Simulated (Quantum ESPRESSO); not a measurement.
A run of Quantum ESPRESSO 7.5 is set up as follows.

The input pw.in:

```
&CONTROL
  calculation = 'scf'
  prefix = 'pwscf'
  outdir = './tmp'
  pseudo_dir = './pseudo'
  tprnfor = .true.
  tstress = .true.
  disk_io = 'low'
/
&SYSTEM
  ibrav = 0
  celldm(1) = 8
  nat = 2
  ntyp = 1
  ecutwfc = 45
  ecutrho = 360
  nbnd = 24
  occupations = 'smearing'
  smearing = 'fd'
  degauss = 0.00367493
  nspin = 2
  starting_magnetization(1) = 0.2143
/
&ELECTRONS
  conv_thr = 4d-10
  electron_maxstep = 120
  mixing_beta = 0.3
/
ATOMIC_SPECIES
Cr    51.9961 cr_pbesol_v1.5.uspp.F.UPF
CELL_PARAMETERS alat
  0.6410895877793   0.0000000000000   0.0000000000000
 -0.3205447938896   0.5551998691254   0.0000000000000
  0.0000000000000   0.0000000000000   1.0417115262000
ATOMIC_POSITIONS crystal
Cr     0.6666666667    0.3333333333    0.7500000000
Cr     0.3333333333    0.6666666667    0.2500000000
K_POINTS automatic
11 11 6 0 0 0
```

Contents of bands.in:

```
&CONTROL
  calculation = 'bands'
  prefix = 'pwscf'
  outdir = './tmp'
  pseudo_dir = './pseudo'
  disk_io = 'low'
  verbosity = 'high'
/
&SYSTEM
  ibrav = 0
  celldm(1) = 8
  nat = 2
  ntyp = 1
  ecutwfc = 45
  ecutrho = 360
  nbnd = 24
  occupations = 'smearing'
  smearing = 'fd'
  degauss = 0.00367493
  nspin = 2
  starting_magnetization(1) = 0.2143
/
&ELECTRONS
  conv_thr = 1d-08
  electron_maxstep = 120
  mixing_beta = 0.3
  diago_full_acc = .true.
  startingwfc = 'random'
/
ATOMIC_SPECIES
Cr    51.9961 cr_pbesol_v1.5.uspp.F.UPF
CELL_PARAMETERS alat
  0.6410895877793   0.0000000000000   0.0000000000000
 -0.3205447938896   0.5551998691254   0.0000000000000
  0.0000000000000   0.0000000000000   1.0417115262000
ATOMIC_POSITIONS crystal
Cr     0.6666666667    0.3333333333    0.7500000000
Cr     0.3333333333    0.6666666667    0.2500000000
K_POINTS crystal
60
 0.0000000000  0.0000000000  0.0000000000 1
 0.0714285714  0.0000000000  0.0000000000 1
 0.1428571429  0.0000000000  0.0000000000 1
 0.2142857143  0.0000000000  0.0000000000 1
 0.2857142857  0.0000000000  0.0000000000 1
 0.3571428571  0.0000000000  0.0000000000 1
 0.4285714286  0.0000000000  0.0000000000 1
 0.5000000000  0.0000000000  0.0000000000 1
 0.4583333333  0.0833333333  0.0000000000 1
 0.4166666667  0.1666666667  0.0000000000 1
 0.3750000000  0.2500000000  0.0000000000 1
 0.3333333333  0.3333333333  0.0000000000 1
 0.2962962963  0.2962962963  0.0000000000 1
 0.2592592593  0.2592592593  0.0000000000 1
 0.2222222222  0.2222222222  0.0000000000 1
 0.1851851852  0.1851851852  0.0000000000 1
 0.1481481481  0.1481481481  0.0000000000 1
 0.1111111111  0.1111111111  0.0000000000 1
 0.0740740741  0.0740740741  0.0000000000 1
 0.0370370370  0.0370370370  0.0000000000 1
 0.0000000000  0.0000000000  0.0000000000 1
 0.0000000000  0.0000000000  0.1250000000 1
 0.0000000000  0.0000000000  0.2500000000 1
 0.0000000000  0.0000000000  0.3750000000 1
 0.0000000000  0.0000000000  0.5000000000 1
 0.0625000000  0.0000000000  0.5000000000 1
 0.1250000000  0.0000000000  0.5000000000 1
 0.1875000000  0.0000000000  0.5000000000 1
 0.2500000000  0.0000000000  0.5000000000 1
 0.3125000000  0.0000000000  0.5000000000 1
 0.3750000000  0.0000000000  0.5000000000 1
 0.4375000000  0.0000000000  0.5000000000 1
 0.5000000000  0.0000000000  0.5000000000 1
 0.4666666667  0.0666666667  0.5000000000 1
 0.4333333333  0.1333333333  0.5000000000 1
 0.4000000000  0.2000000000  0.5000000000 1
 0.3666666667  0.2666666667  0.5000000000 1
 0.3333333333  0.3333333333  0.5000000000 1
 0.3030303030  0.3030303030  0.5000000000 1
 0.2727272727  0.2727272727  0.5000000000 1
 0.2424242424  0.2424242424  0.5000000000 1
 0.2121212121  0.2121212121  0.5000000000 1
 0.1818181818  0.1818181818  0.5000000000 1
 0.1515151515  0.1515151515  0.5000000000 1
 0.1212121212  0.1212121212  0.5000000000 1
 0.0909090909  0.0909090909  0.5000000000 1
 0.0606060606  0.0606060606  0.5000000000 1
 0.0303030303  0.0303030303  0.5000000000 1
 0.0000000000  0.0000000000  0.5000000000 1
 0.5000000000  0.0000000000  0.5000000000 1
 0.5000000000  0.0000000000  0.3750000000 1
 0.5000000000  0.0000000000  0.2500000000 1
 0.5000000000  0.0000000000  0.1250000000 1
 0.5000000000  0.0000000000  0.0000000000 1
 0.3333333333  0.3333333333  0.0000000000 1
 0.3333333333  0.3333333333  0.1000000000 1
 0.3333333333  0.3333333333  0.2000000000 1
 0.3333333333  0.3333333333  0.3000000000 1
 0.3333333333  0.3333333333  0.4000000000 1
 0.3333333333  0.3333333333  0.5000000000 1
```

Potentials or basis: GBRV 1.5 PBEsol.

The run is started by

```bash
$ OMP_NUM_THREADS=1 mpirun -n 2 pw.x -nk 2 -in pw.in > pw.out
$ OMP_NUM_THREADS=1 mpirun -n 2 pw.x -nk 2 -in bands.in > bands.out
```

**Question.** Predict the absolute moment.

**Answer.** 1.76 μB per cell.

**Question.** Estimate the band gap on the k mesh.

**Answer.** None (metal or under the smearing width).

**Question.** What does it give for the site moments?

**Answer.** Cr +0.81 μB.

**Question.** Predict the pressure.

**Answer.** -31.9 GPa.

Stress tensor (GPa, compression positive):
```
-33.25   0.00   0.00
  0.00 -33.25   0.00
  0.00   0.00 -29.21
```

Caveat: the pressure on the cell as given is tens of GPa.

The PBEsol band structure behind this (2 atoms in its input) took 66 s of wall time on 2 MPI ranks of Arm Neoverse V1. The host was shared with other jobs, which can slow a run.
